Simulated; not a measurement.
# CdGa2Se4: the cell at several levels of theory

The task here is to estimate one member of a computed series from the others.

The runs shown are made with an electronic-structure code. PAW datasets, plane waves, zero pressure. The values are computed, spin-unpolarised, and not measurements.

## The cell

Space group I-4 (No. 82), tetragonal; conventional cell a = 5.743 Å, c = 10.730 Å, 25.28 Å³ an atom. Near Cd stand 4 Se at 2.50 Å; near Ga stand 4 Se at 2.37 Å; near Ga stand 4 Se at 2.43 Å; near Se stand 2 Ga at 2.37–2.43 Å and 1 Cd at 2.50 Å.

As a file:

```cif
data_structure
_symmetry_space_group_name_H-M 'I-4'
_symmetry_Int_Tables_number 82
_cell_length_a 5.7430
_cell_length_b 5.7430
_cell_length_c 10.7300
_cell_angle_alpha 90.000
_cell_angle_beta 90.000
_cell_angle_gamma 90.000
_cell_volume 353.90
loop_
_atom_site_label
_atom_site_type_symbol
_atom_site_symmetry_multiplicity
_atom_site_Wyckoff_symbol
_atom_site_fract_x
_atom_site_fract_y
_atom_site_fract_z
_atom_site_occupancy
Cd1 Cd 2 a 0.00000 0.00000 0.00000 1
Ga1 Ga 2 c 0.00000 0.50000 0.25000 1
Ga2 Ga 2 b 0.50000 0.50000 0.00000 1
Se1 Se 8 g 0.25000 0.26000 0.13000 1
```

Set-up of the first run:

The input, input.yaml:

```yaml
crystal:
  lattice:
    - [-2.8715, 2.8715, 5.365]
    - [2.8715, -2.8715, 5.365]
    - [2.8715, 2.8715, -5.365]
  atoms:
    - { symbol: Cd, position: [0.0, 0.0, 0.0] }
    - { symbol: Ga, position: [0.75, 0.25, 0.5] }
    - { symbol: Ga, position: [0.5, 0.5, 0.0] }
    - { symbol: Se, position: [0.39, 0.38, 0.51] }
    - { symbol: Se, position: [0.62, 0.13, 0.01] }
    - { symbol: Se, position: [0.87, 0.88, 0.49] }
    - { symbol: Se, position: [0.12, 0.61, 0.99] }
kpoints:
  mp_grid: { grid: [6, 6, 6] }
hamiltonian:
  xc: pbe
scf:
  occupations: { method: fermi_dirac, width: 0.02 }
relax:
  f_tol: 0.005
  cell: {}
```

Run with:

```console
$ dft run input.yaml --threads 4 --pin off --max-ram 7372MiB --backend cpu --events-out ev --progress --plain --runs-dir out
```

Among the steps run: Relaxing with PBE; r2SCAN: cell and atoms; PBEsol: cell and atoms; LDA: cell and atoms.

One table of the session follows, with a row left open; its other results are not shown here.

```
 level  a (Å)   c (Å)  volume (Å³/atom)
   PBE      ?       ?                 ?
r2SCAN  5.810  10.830            26.111
PBEsol  5.730  10.772            25.259
   LDA  5.641  10.677            24.268
```

Q: Estimate the row for PBE from the others.

**Answer.** a (Å): 5.868; c (Å): 10.979; volume (Å³/atom): 27.004. In the column «a (Å)» it is the highest.

From the start to the first minimum the volume moved by +6.8 %. LDA gives the smallest cell and PBE the largest; they differ by 11.3 % in volume, a mean of 3.6 % in length.

Wall-clock times with 7 atoms in the input: PBEsol relaxation, 33 s; LDA relaxation, 33 s; PBE relaxation, 35 s; r2SCAN relaxation, 59 s. They ran on 4 threads of Intel Xeon Platinum 8375C (Ice Lake). Each time covers all that its run computed. The hosts were shared, and the program was a development build.
